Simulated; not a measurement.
## Calculated O-17 NMR of the central transition for Mg₃P₂O₈

Cell: a Materials Project structure (computed, not necessarily an observed phase).

Space group P2_1/c (No. 14); a = 5.0798, b = 8.1909, c = 8.8338 Å, β = 121.00°.

| site | Wyckoff | site symmetry | x | y | z |
| --- | --- | --- | --- | --- | --- |
| Mg1 | 4e | 1 | 0.4880 | 0.8566 | 0.3912 |
| Mg5 | 2b | -1 | 0.5000 | 0.5000 | 0.5000 |
| P | 4e | 1 | 0.8368 | 0.8048 | 0.8007 |
| O11 | 4e | 1 | 0.6929 | 0.5753 | 0.1448 |
| O15 | 4e | 1 | 0.6827 | 0.8646 | 0.2388 |
| O19 | 4e | 1 | 0.1828 | 0.6991 | 0.3764 |
| O21 | 4e | 1 | 0.7604 | 0.8552 | 0.9410 |

One atom of each set is listed.

The numbers come from a DFT calculation (PBE, plane waves and PAW, scalar-relativistic, 420 eV cutoff, Γ-centred 5×3×3 k-points, Fermi–Dirac smearing 0.02 eV).

O-17 has I = 5/2 and Q = -25.58 mb (Pyykkö 2018); at 35.2 T its Larmor frequency is ν₀ = 203.3 MHz. Only the quadrupole interaction is simulated: positions count from each site's isotropic chemical shift, and J coupling is left out, as are shift anisotropy and dipolar coupling, which fast spinning averages.

(1) What does the O-17 spectrum (fast magic-angle spinning) show for each site?

Results:

(1) 

```
site                                              first shell  C_Q (MHz)     η  P_Q (MHz)  δ_QIS (ppm)  breadth (kHz)
 O11                       1 P at 1.54 Å, 2 Mg at 1.96–2.00 Å      -5.26  0.45       5.43        -4.29           2.02
 O15  1 P at 1.55 Å, 2 Mg at 2.04–2.13 Å; also 1 Mg at 3.25 Å      -5.24  0.30       5.32        -4.11           1.92
 O19                       1 P at 1.53 Å, 2 Mg at 1.97–2.15 Å      -5.40  0.45       5.58        -4.52           2.13
 O21                       1 P at 1.53 Å, 2 Mg at 2.03–2.12 Å      -5.23  0.19       5.26        -4.02           1.84
```

δ_QIS = −(ν_Q²/30ν₀²)[I(I+1) − 3/4](1 + η²/3) × 10⁶ ppm with ν_Q = 3|C_Q|/[2I(2I−1)]; it falls as 1/B₀² in ppm, and the breadth as 1/B₀ in kHz.

At O11, O15, O19 and O21 V_zz points along its shortest bond, to P (within 7°) in each case.

At this cell the PBE pressure is 6 GPa, so with PBE the cell would grow if it were relaxed. The entry's cell may itself be off. The largest force is 0.7 eV/Å, so the atoms aren't at the calculated equilibrium and relaxing them would move these values.

Timing: a run of the calculation behind this (26 atoms in its input) needed 28 s of wall time on one thread of Intel Xeon 6975P-C (Granite Rapids). Launch command: `dft run input.yaml --threads 1 --pin off --max-ram 2560MiB --backend cpu --events-out ev --progress --plain --runs-dir out`. The host was shared, and the program was a development build.
